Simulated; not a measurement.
# Mo3P: further runs on the relaxed cell, part 2 of 3

This session takes Mo3P and sets out to relax it again with other functionals.

DFT PBE, scalar-relativistic, plane waves, PAW. Steps at another level of theory say so in their titles or inputs.

### Step 3. The cell under PBE+D3(BJ)

Contents of input.yaml:

```yaml
crystal:
  lattice:
    - [-4.9157307724, 4.9157307724, 2.4211280694]
    - [4.9157307724, -4.9157307724, 2.4211280694]
    - [4.9157307724, 4.9157307724, -2.4211280694]
  atoms:
    - { symbol: Mo, position: [0.3599012724, 0.3599012724, 0.1850141999] }
    - { symbol: Mo, position: [0.6400987276, 0.8251129275, 0.0] }
    - { symbol: Mo, position: [0.1748870725, 0.1748870725, 0.8149858001] }
    - { symbol: Mo, position: [0.8251129275, 0.6400987276, 0.0] }
    - { symbol: Mo, position: [0.5671951958, 0.5671951958, 0.5982174796] }
    - { symbol: Mo, position: [0.4328048042, 0.0310222839, 0.0] }
    - { symbol: Mo, position: [0.9689777161, 0.9689777161, 0.4017825204] }
    - { symbol: Mo, position: [0.0310222839, 0.4328048042, 0.0] }
    - { symbol: Mo, position: [0.5, 0.8549172998, 0.3549172998] }
    - { symbol: Mo, position: [0.1450827002, 0.5, 0.6450827002] }
    - { symbol: Mo, position: [0.5, 0.1450827002, 0.6450827002] }
    - { symbol: Mo, position: [0.8549172998, 0.5, 0.3549172998] }
    - { symbol: P, position: [0.0, 0.2916475879, 0.2916475879] }
    - { symbol: P, position: [0.7083524121, 0.0, 0.7083524121] }
    - { symbol: P, position: [0.0, 0.7083524121, 0.7083524121] }
    - { symbol: P, position: [0.2916475879, 0.0, 0.2916475879] }
basis:
  ecutwfc: 420
kpoints:
  mp_grid: { grid: [8, 8, 8] }
hamiltonian:
  xc: pbe
  dispersion: d3bj
scf:
  occupations: { method: gaussian, width: 0.1 }
output:
  forces: true
  stress: true
  eigenvalues: true
  write_density: true
  write_potential: true
  elf: true
  volumetric_format: npy
relax:
  adjacent_minimum: "off"
  f_tol: 0.005
  max_steps: 50
  cell: { stress_tol: 0.05 }
```

Command:

```
dft run input.yaml --threads 8 --pin off --max-ram 22528MiB --backend cpu --events-out ev --progress --plain --runs-dir out
```

The log of the run:

```text
Warning: RAYON_NUM_THREADS=8 ignored (pool sized by the plan → 8); use --threads N
Engine: dft, x86_64-unknown-linux-gnu
Pseudopotentials: kind: paw
Pseudopotential: Mo, paw, valence charge 14, recommended cutoff 420 eV (normal), Mo.paw
Pseudopotential: P, paw, valence charge 5, recommended cutoff 420 eV (normal), P.paw
Functional definition: PBE
  parameter kappa = 0.804
  parameter beta = 0.06672455060314922
  exchange = pbe_x(kappa = kappa, mu = beta*pi^2/3)
  correlation = pbe_c(beta = beta)
Crystal: 16 atoms, lattice volume = 234.021 Å³
Basis set: ecut = 420 eV, 4581 PW (Γ), exchange–correlation on 100×100×100 points (8 copies of the dense FFT grid, shifted against one another)
Bands: 113, of which v1, the nominal top of the filled ones, is band 94 counted from 1 (93 counted from 0)
Symmetry: 8 space group operations
Space group: I-42m (ITA 121), of the structure as read, at distance tolerance 6.2e-5 Å
k-points: 59 of 512 (time reversal used)
Non-local potential: Mo, projectors of the file, l = 0: 3, l = 1: 2, l = 2: 2, l = 3: 1
Non-local potential: P, projectors of the file, l = 0: 2, l = 1: 2, l = 2: 2
PAW form: soft (Blöchl's): semilocal exchange-correlation on the pseudo side does not see the compensation charge
PAW one-centre angular grid: Mo, 590 points (default); XC on 64 Gauss nodes
PAW one-centre angular grid: P, 110 points (default); XC on 64 Gauss nodes
Initial density: superposition of atomic densities (neutral atoms: chi_scale 0, normalization atom), corrected by the library's trained network
Initial wavefunctions: pseudopotential atomic-orbital guess
Functional: x = pbe(κ = 0.804, μ = 0.2195149727645171), c = pbe(β = 0.06672455060314922)
SCF iter   1: F=—  HF=-62511.836104 eV  |F-HF|=—  |Δ(HF+E_count)|=         —  Δρ=5.37e-3  dr2=7.90e-2  ethr=1.77e-3  ⟨swp⟩=5.3  Hψ=23221  notcnv=0
preconditioner: auto → Kerker (q_TF=auto, 2.631 Å⁻¹)  [metal: Δε(μ)=0.013 eV  Ē_g=5.325 eV  σ=0.100 eV  W_gap=0.08  n_scr=58 (ndim 8)  ℏωp=23.3 eV  f_vac=0.000  D(μ)=11.98/eV (n_scr^D=118)]
SCF iter   2: F=—  HF=-62511.834067 eV  |F-HF|=—  |Δ(HF+E_count)|=   2.04e-3  Δρ=2.97e-3  dr2=2.38e-2  ethr=4.20e-5  ⟨swp⟩=1.3  Hψ=7685  notcnv=0
SCF iter   3: F=—  HF=-62511.833619 eV  |F-HF|=—  |Δ(HF+E_count)|=   4.48e-4  Δρ=3.59e-4  dr2=6.77e-4  ethr=1.26e-5  ⟨swp⟩=2.0  Hψ=7551  notcnv=0
SCF iter   4: F=—  HF=-62511.833533 eV  |F-HF|=—  |Δ(HF+E_count)|=   8.59e-5  Δρ=9.18e-5  dr2=6.14e-5  ethr=3.60e-7  ⟨swp⟩=2.1  Hψ=8261  notcnv=0
SCF iter   5: F=—  HF=-62511.833815 eV  |F-HF|=—  |Δ(HF+E_count)|=   2.82e-4  Δρ=2.92e-5  dr2=3.16e-6  ethr=3.27e-8  ⟨swp⟩=2.0  Hψ=8235  notcnv=0
SCF iter   6: F=-62511.833814 eV  HF=-62511.833814 eV  |F-HF|=5.32e-8  |Δ(HF+E_count)|=   4.65e-7  Δρ=4.86e-6  dr2=8.77e-8  ethr=5.32e-11  ⟨swp⟩=11.1  Hψ=45636  notcnv=0
SCF 1 converged in 6 iterations: F = -62511.833814 eV  dr2 = 8.77e-8
relax step   1: F+E_penalty+E_count = -62511.83381428 eV  Δ(F+E_penalty+E_count) = +0.000e0 eV  max|allowed force component| = 1.202e-2 eV/Å  Δτ_max = 0.0000 Å  P = -7.860 GPa  Ω = 234.021 Å³  (6 SCF iters, dr2 threshold 1.00e-7 eV, accepted)
[... from here on, the SCF cycles and remarks between the steps are left out ...]
relax step   2: F+E_penalty+E_count = -62511.66768067 eV  Δ(F+E_penalty+E_count) = +1.661e-1 eV  max|allowed force component| = 6.612e-1 eV/Å  Δτ_max = 0.0421 Å  P = +11.088 GPa  Ω = 218.664 Å³  energy of the carried Pulay correction = +4.326e-3 eV  (6 SCF iters, dr2 threshold 1.60e-6 eV, rejected (line search))
relax step   3: F+E_penalty+E_count = -62512.01264933 eV  Δ(F+E_penalty+E_count) = -1.788e-1 eV  max|allowed force component| = 2.581e-2 eV/Å  Δτ_max = 0.0145 Å  P = -0.650 GPa  Ω = 227.480 Å³  energy of the carried Pulay correction = +1.807e-3 eV  (8 SCF iters, accepted)
relax step   4: F+E_penalty+E_count = -62512.01400619 eV  Δ(F+E_penalty+E_count) = -1.357e-3 eV  max|allowed force component| = 1.437e-2 eV/Å  Δτ_max = 0.0010 Å  P = +0.010 GPa  Ω = 226.938 Å³  energy of the carried Pulay correction = +1.959e-3 eV  (6 SCF iters, dr2 threshold 1.22e-6 eV, accepted)
relax step   5: F+E_penalty+E_count = -62512.01407244 eV  Δ(F+E_penalty+E_count) = -6.624e-5 eV  max|allowed force component| = 5.115e-3 eV/Å  Δτ_max = 0.0028 Å  P = +0.006 GPa  Ω = 226.958 Å³  energy of the carried Pulay correction = +1.954e-3 eV  (6 SCF iters, accepted)
relax step   6: F+E_penalty+E_count = -62512.01408295 eV  Δ(F+E_penalty+E_count) = -1.052e-5 eV  max|allowed force component| = 6.409e-4 eV/Å  Δτ_max = 0.0006 Å  P = -0.001 GPa  Ω = 226.959 Å³  energy of the carried Pulay correction = +1.953e-3 eV  (6 SCF iters, accepted)
relax step   7: F+E_penalty+E_count = -62512.01208904 eV  Δ(F+E_penalty+E_count) = +1.994e-3 eV  max|allowed force component| = 6.130e-4 eV/Å  Δτ_max = 0.0000 Å  P = +0.001 GPa  Ω = 226.959 Å³  stress off target by 2.95e-3 GPa  SCF on the basis re-selected at this cell (its energy is not comparable with the rows above)  (8 SCF iters)
basis re-selected at this cell: Δ(F+E_penalty+E_count) = +1.994e-3 eV, ΔP = +0.002 GPa vs the last step (what re-selecting the basis moved, of the pressure what is left beyond the Pulay correction that the steps carried, after the strain that the cell walked since its last selection, with what the two solves' SCF thresholds leave and, on support functions, any second-order correction that the steps lacked; it is no measure of the basis error at this ecutwfc). This SCF's stress stands 2.95e-3 GPa from its target on what of the cell is left free (relax.cell.stress_tol is 5.00e-2 GPa) and its largest allowed force component is 6.13e-4 eV/Å (relax.f_tol is 5.00e-3 eV/Å): within both
SCF converged after 8 iterations
Free energy (F): -62512.012089 eV
Harris-Foulkes:  -62512.012089 eV  (|F-HF|=7.28e-12)
Internal energy: -62511.953733 eV  (E = F + TS)
E sigma→0 (E₀):  -62511.982911 eV
Entropy (-TS):   -0.058356 eV (-3.647 meV/atom)
Fermi energy:    20.546149 eV
--- Per-component energies (eV) ---
  E_band       = -504.177260
  E_kinetic    = 5625.273692
  E_local      = -10096.415682  (includes V_loc(G=0)·N_el)
  E_nonlocal   = 1846.696567
  E_hartree    = 3449.793352
  E_xc         = -2468.492717
  E_vxc        = -3019.217112  (∫ρ·V_xc dr)
  E_paw        = -40694.877663  (= ΣΔE_a)
  E_vpaw       = -1760.101971  (= ΣTr[D̂ρ^β])
  E_aug_tail   = 0.000538  (compensation charges beyond the density's cutoff)
  E_ewald      = -20162.562192
  E_disp       = -11.369627  (pairwise vdW)
  E_smearing   = -0.058356  (= −TS)
  E_closure    = -0.000000  (closes the sum)
  Σ components = -62512.012089   (vs F -62512.012089, Δ=0.00e0)
--- Forces (eV/Å), atoms counted from 1 ---
  atom   1  Mo    -0.00010703    -0.00010703     0.00044272
  atom   2  Mo    -0.00010703     0.00010703    -0.00044272
  atom   3  Mo     0.00010703     0.00010703     0.00044272
  atom   4  Mo     0.00010703    -0.00010703    -0.00044272
  atom   5  Mo     0.00038025     0.00038025    -0.00009722
  atom   6  Mo     0.00038025    -0.00038025     0.00009722
  atom   7  Mo    -0.00038025    -0.00038025    -0.00009722
  atom   8  Mo    -0.00038025     0.00038025     0.00009722
  atom   9  Mo     0.00061299     0.00000000     0.00000000
  atom  10  Mo     0.00000000    -0.00061299     0.00000000
  atom  11  Mo    -0.00061299     0.00000000     0.00000000
  atom  12  Mo     0.00000000     0.00061299     0.00000000
  atom  13  P      0.00013004     0.00000000    -0.00000000
  atom  14  P     -0.00000000    -0.00013004    -0.00000000
  atom  15  P     -0.00013004     0.00000000    -0.00000000
  atom  16  P      0.00000000     0.00013004    -0.00000000
  max |Σ_I F_I| component: 6.84e-17 eV/Å
--- Stress (GPa, compression-positive) ---
        0.002953      -0.000000       0.000000
       -0.000000       0.002953       0.000000
       -0.000000       0.000000      -0.002798
  P = ⅓ Tr σ = 0.0010 GPa (0.010 kbar)
--- Band table (eV; the first three rows and the last of 59) ---
  k-point 0: bands = ["-40.5925", "-40.4918", "-40.4708", "-40.4364", "-40.4364", "-40.4355", "-40.3994", "-40.3991", "-40.3586", "-40.3586", "-40.3334", "-40.3334", "-15.0994", "-15.0568", "-15.0568", "-15.0382", "-14.9783", "-14.9720", "-14.9550", "-14.9550", "-14.8753", "-14.8009", "-14.8009", "-14.7468", "-14.6833", "-14.6833", "-14.6808", "-14.6251", "-14.6166", "-14.5224", "-14.5208", "-14.5061", "-14.4800", "-14.4800", "-14.4416", "-14.4366", "-14.4238", "-14.4146", "-14.4146", "-14.3197", "-14.3089", "-14.3089", "-14.2289", "-14.2289", "-14.0711", "-13.9936", "-13.9447", "-13.9447", "7.4422", "8.4612", "8.4612", "8.5199", "13.8835", "14.1211", "14.6066", "14.6066", "15.0084", "15.0627", "15.0627", "15.0769", "15.2700", "15.2700", "15.3608", "16.1089", "16.3771", "16.4447", "16.7788", "16.8109", "16.8109", "16.8288", "17.0720", "17.1890", "17.2934", "17.2934", "17.3565", "17.7246", "17.7310", "17.8024", "17.8024", "18.1016", "18.1016", "18.2777", "18.5508", "18.7303", "19.0400", "19.0400", "19.0458", "19.4017", "19.4017", "19.4810", "20.1617", "20.4101", "20.6081", "20.7010", "20.7010", "21.0156", "21.0810", "21.1467", "21.1467", "21.1530", "21.4373", "21.4373", "21.7108", "21.9905", "21.9905", "22.2640", "22.4564", "22.8186", "22.8186", "22.9735", "23.1285", "23.2175", "23.2175"]
[... 3 lines left out ...]
--- Relaxed structure (6 steps of the walk, 5 accepted, 1 SCFs on fresh bases) ---
  F+E_penalty+E_count = -62512.01208904 eV   max|allowed force component| = 6.130e-4 eV/Å   (the final SCF, on the basis selected at the relaxed cell)
  cell:  # Å, volume = 226.9588 Å³
    - [-4.865266156588484, 4.865266156588484, 2.397031620106657]
    - [4.865266156588484, -4.865266156588484, 2.397031620106657]
    - [4.865266156588484, 4.865266156588484, -2.397031620106657]
  atoms:
    - { symbol: Mo, position: [0.35982055853891387, 0.35982055853891387, 0.1849797336768146] }
    - { symbol: Mo, position: [0.640179441461086, 0.8251591751379006, 0.0] }
    - { symbol: Mo, position: [0.17484082486209918, 0.17484082486209918, 0.8150202663231852] }
    - { symbol: Mo, position: [0.8251591751379006, 0.640179441461086, 0.0] }
    - { symbol: Mo, position: [0.5647529491706762, 0.5647529491706762, 0.5970721775486602] }
    - { symbol: Mo, position: [0.4352470508293237, 0.03231922837798387, 0.0] }
    - { symbol: Mo, position: [0.9676807716220163, 0.9676807716220163, 0.4029278224513399] }
    - { symbol: Mo, position: [0.03231922837798387, 0.4352470508293237, 0.0] }
    - { symbol: Mo, position: [0.5, 0.8551486613832581, 0.3551486613832581] }
    - { symbol: Mo, position: [0.14485133861674174, 0.49999999999999994, 0.6448513386167418] }
    - { symbol: Mo, position: [0.49999999999999994, 0.14485133861674174, 0.6448513386167418] }
    - { symbol: Mo, position: [0.8551486613832581, 0.5, 0.3551486613832581] }
    - { symbol: P, position: [-5.89213061261094e-20, 0.29164073934652895, 0.29164073934652895] }
    - { symbol: P, position: [0.708359260653471, -8.218324889184413e-20, 0.708359260653471] }
    - { symbol: P, position: [-5.892130612610942e-20, 0.708359260653471, 0.708359260653471] }
    - { symbol: P, position: [0.29164073934652895, -8.218324889184426e-20, 0.29164073934652895] }
```

Run time: 2.7 min. Hardware: 8 threads of AMD EPYC 7R43 (Zen 3), shared host; peak memory 2.1 GiB.

The steps of the relaxation:

```
step  E - E(step 1) (eV/cell)  largest force component (eV/Å)  pressure (GPa)  volume (Å³)
   1                   0.0000                          0.0120           -7.86       234.02
   2                   0.1661                          0.6612           11.09       218.66
   3                  -0.1788                          0.0258           -0.65       227.48
   4                  -0.1802                          0.0144            0.01       226.94
   5                  -0.1803                          0.0051            0.01       226.96
   6                  -0.1803                          0.0006            0.00       226.96
   7                  -0.1783                          0.0006            0.00       226.96
```

Step 1 is the start. Step 7 repeats the geometry before it on a plane-wave basis chosen anew for that cell, so its energy need not be comparable with the rows above. Step 2 was tried and not accepted.

Lengths and angles in the start's conventional setting:

|  | before | after | change |
| --- | --- | --- | --- |
| a (Å) | 9.831 | 9.731 | -1.0 % |
| b (Å) | 9.831 | 9.731 | -1.0 % |
| c (Å) | 4.842 | 4.794 | -1.0 % |
| volume (Å³/atom) | 14.63 | 14.18 | -3.0 % |
| shortest distance (Å) | 2.441 | 2.423 | -0.7 % |
| space group (0.01 Å) | I-42m | I-42m | same |

The run keeps the 8 symmetry operations of the start, so it could not have lowered the symmetry.

Axes a, b and c in the maps are those of this run's conventional cell (a, b, c = 9.731, 9.731, 4.794 Å).

Density in a lattice plane of the grid's cell (edges 9.73 and 9.73 Å, at 0.000 of the third edge), which holds Mo and P.

Values in e/Å³, 12 rows by 12 columns:
```
0.23 0.27 0.34 0.62 0.59 0.74 3.83 0.74 0.59 0.62 0.34 0.27
0.37 0.34 0.39 0.34 0.25 1.45 6.47 1.45 0.25 0.34 0.39 0.34
0.41 0.62 0.34 0.38 0.29 0.33 0.65 0.33 0.29 0.38 0.34 0.62
0.43 0.59 0.25 0.29 0.33 0.30 0.26 0.30 0.33 0.29 0.25 0.59
0.43 0.74 1.45 0.33 0.30 0.42 0.32 0.42 0.30 0.33 1.45 0.74
0.35 3.83 6.47 0.65 0.26 0.32 0.31 0.32 0.26 0.65 6.47 3.83
0.43 0.74 1.45 0.33 0.30 0.42 0.32 0.42 0.30 0.33 1.45 0.74
0.43 0.59 0.25 0.29 0.33 0.30 0.26 0.30 0.33 0.29 0.25 0.59
0.41 0.62 0.34 0.38 0.29 0.33 0.65 0.33 0.29 0.38 0.34 0.62
0.37 0.34 0.39 0.34 0.25 1.45 6.47 1.45 0.25 0.34 0.39 0.34
0.23 0.27 0.34 0.62 0.59 0.74 3.83 0.74 0.59 0.62 0.34 0.27
0.23 0.23 0.37 0.41 0.43 0.43 0.35 0.43 0.43 0.41 0.37 0.23
```
Columns run along the first of these edges and rows up along the second, over one cell in 12 and 12 even steps from the bottom left corner. Atoms in the plane (fractional): Mo at (0.86, 0.50), Mo at (0.50, 0.14), Mo at (0.14, 0.50), Mo at (0.50, 0.86), P at (0.29, 0.00), P at (0.00, 0.71), P at (0.71, 0.00), P at (0.00, 0.29).

ELF in the same plane.

Values, 12 rows by 12 columns:
```
0.30 0.21 0.41 0.73 0.71 0.29 0.71 0.29 0.71 0.73 0.41 0.21
0.53 0.41 0.26 0.23 0.36 0.49 0.46 0.48 0.36 0.23 0.26 0.41
0.14 0.73 0.23 0.31 0.36 0.31 0.27 0.31 0.36 0.31 0.23 0.73
0.18 0.71 0.36 0.36 0.33 0.30 0.41 0.30 0.33 0.36 0.36 0.71
0.56 0.29 0.49 0.31 0.30 0.20 0.32 0.20 0.30 0.31 0.48 0.29
0.35 0.71 0.46 0.27 0.41 0.32 0.48 0.32 0.41 0.27 0.46 0.71
0.56 0.29 0.48 0.31 0.30 0.20 0.32 0.20 0.30 0.31 0.49 0.29
0.18 0.71 0.36 0.36 0.33 0.30 0.41 0.30 0.33 0.36 0.36 0.71
0.14 0.73 0.23 0.31 0.36 0.31 0.27 0.31 0.36 0.31 0.23 0.73
0.53 0.41 0.26 0.23 0.36 0.48 0.46 0.49 0.36 0.23 0.26 0.41
0.30 0.21 0.41 0.73 0.71 0.29 0.71 0.29 0.71 0.73 0.41 0.21
0.48 0.30 0.53 0.14 0.18 0.56 0.35 0.56 0.18 0.14 0.53 0.30
```
Columns run along the first of these edges and rows up along the second, over one cell in 12 and 12 even steps from the bottom left corner. Atoms in the plane (fractional): Mo at (0.86, 0.50), Mo at (0.50, 0.14), Mo at (0.14, 0.50), Mo at (0.50, 0.86), P at (0.29, 0.00), P at (0.00, 0.71), P at (0.71, 0.00), P at (0.00, 0.29).

Both are smooth fields of the valence electrons: close to the nuclei they are not physical.

Maxima of ELF outside the ion cores: 0.77 on the P–Mo line, 0.8 Å from P; 0.77 beside P, off the lines to its neighbours, 0.8 Å from P; 0.77 in the shell around P, 0.9 Å from P.

(Continued in part 3 of 3.)
